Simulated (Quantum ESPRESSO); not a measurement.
## Ca: equation of state with rev-vdW-DF2

The system is Ca.

```xyz
1
Lattice="0.0000 2.7942 2.7942 2.7942 0.0000 2.7942 2.7942 2.7942 0.0000" Properties=species:S:1:pos:R:3 pbc="T T T"
Ca    0.0000    0.0000    0.0000
```

```json
{
  "Program": "Quantum ESPRESSO 7.5",
  "Task": "equation of state",
  "Functional": "rev-vdW-DF2",
  "Potentials or basis": "PseudoDojo 0.4.1 SR PBE standard",
  "Cutoff": "925 eV",
  "Density cutoff": "3701 eV",
  "k mesh": "8 × 8 × 8",
  "Occupations": "fermi-dirac, width 0.05 eV",
  "Spin": "no spin polarisation"
}
```

```yaml
Equilibrium_volume: "40.60 Å³/atom (rough: see the caveat)"
Bulk_modulus: 18.1 GPa (rough)
```

Energy against volume, from the lowest point:
```tsv
volume (Å³/atom)	energy (meV/atom)
41.014	0.00
41.886	1.95
42.759	5.72
43.632	11.14
44.504	18.03
45.377	26.26
46.250	35.70
```

All runs of the series together: 8.5 min on 1 thread of Arm Neoverse V1 (shared host).

Caveat: the potentials were made for another functional, which shifts forces and pressure; the minimum lies near or beyond the end of the volumes run.
